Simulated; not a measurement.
Structure: WSe2 (P-3m1) from a database structure, at its r2SCAN+rVV10 minimum. Space group P-3m1 (No. 164), trigonal; conventional cell a = 3.300 Å, c = 13.150 Å, 20.66 Å³ an atom. W is surrounded by 6 Se at 2.53 Å; Se is surrounded by 3 W at 2.53 Å.

```cif
data_structure
_symmetry_space_group_name_H-M 'P 1'
_symmetry_Int_Tables_number 1
_cell_length_a 3.2996
_cell_length_b 3.2996
_cell_length_c 13.1496
_cell_angle_alpha 90.000
_cell_angle_beta 90.000
_cell_angle_gamma 120.000
_cell_volume 123.99
loop_
_atom_site_label
_atom_site_type_symbol
_atom_site_fract_x
_atom_site_fract_y
_atom_site_fract_z
_atom_site_occupancy
W1 W 0.66667 0.33333 0.25020 1
W2 W 0.33333 0.66667 0.74980 1
Se1 Se 0.33333 0.66667 0.37685 1
Se2 Se 0.66667 0.33333 0.87645 1
Se3 Se 0.33333 0.66667 0.12355 1
Se4 Se 0.66667 0.33333 0.62315 1
```

4 runs of a PAW code on this cell differ in the functional (and in the settings that go with it). Levels are in eV from each run's valence top; v1 is the last filled band, c1 the first empty one.

Run A, mean stress 0.0 GPa (compression positive):

| point | v2 | v1 | c1 | c2 |
| --- | --- | --- | --- | --- |
| Γ | -1.11 | 0.00 | 3.28 | 3.28 |
| M | -1.41 | -1.36 | 2.73 | 2.77 |
| K | -0.44 | -0.22 | 1.81 | 1.81 |
| A | -0.27 | -0.26 | 3.29 | 3.29 |

Run B, mean stress -0.9 GPa (compression positive):

| point | v2 | v1 | c1 | c2 |
| --- | --- | --- | --- | --- |
| Γ | -1.18 | 0.00 | 3.97 | 3.97 |
| M | -1.50 | -1.40 | 3.40 | 3.45 |
| K | -0.44 | -0.20 | 2.39 | 2.39 |
| A | -0.28 | -0.27 | 3.98 | 3.98 |

Run C, mean stress +1.3 GPa (compression positive):

| point | v2 | v1 | c1 | c2 |
| --- | --- | --- | --- | --- |
| Γ | -1.05 | 0.00 | 2.77 | 2.77 |
| M | -1.32 | -1.29 | 2.22 | 2.25 |
| K | -0.44 | -0.23 | 1.38 | 1.38 |
| A | -0.25 | -0.24 | 2.78 | 2.78 |

Run D, mean stress -4.1 GPa (compression positive):

| point | v2 | v1 | c1 | c2 |
| --- | --- | --- | --- | --- |
| Γ | -1.05 | 0.00 | 2.63 | 2.63 |
| M | -1.23 | -1.12 | 2.07 | 2.10 |
| K | -0.43 | -0.22 | 1.26 | 1.26 |
| A | -0.22 | -0.22 | 2.64 | 2.64 |

Problem. Match the runs to LDA, r2SCAN, r2SCANh, PBE0.

Solution. A is r2SCANh, B is PBE0, C is r2SCAN, D is LDA. In order of the gap: LDA 0.96, r2SCAN 1.14, r2SCANh 1.58, PBE0 2.15 eV.

No spin polarisation and no zero-point or thermal motion.

Spin-orbit coupling is left out, which matters wherever the heavy atoms make up the band edges.

The stress of a hybrid is loosely converged in these runs.

The meshes of the hybrids are coarse, so their gaps aren't converged to the digits shown.

Run times: 7 timed runs behind this (inputs of 6 atoms) needed 3.8 s to 3.4 min of wall time each (median 46 s), on 4 threads of Arm Neoverse V2. For example: LDA single point, 3.8 s; PBE band structure, 5.5 s; r2SCAN single point, 8.6 s; r2SCAN+rVV10 relaxation, 46 s; PBE0 single point, 1.9 min; r2SCANh single point, 2.2 min. Launch command: `dft run input.yaml --threads 4 --pin off --max-ram 5529MiB --backend cpu --events-out ev --progress --plain --runs-dir out`. This isn't a like-for-like benchmark. The hosts were shared, and the program was a development build.
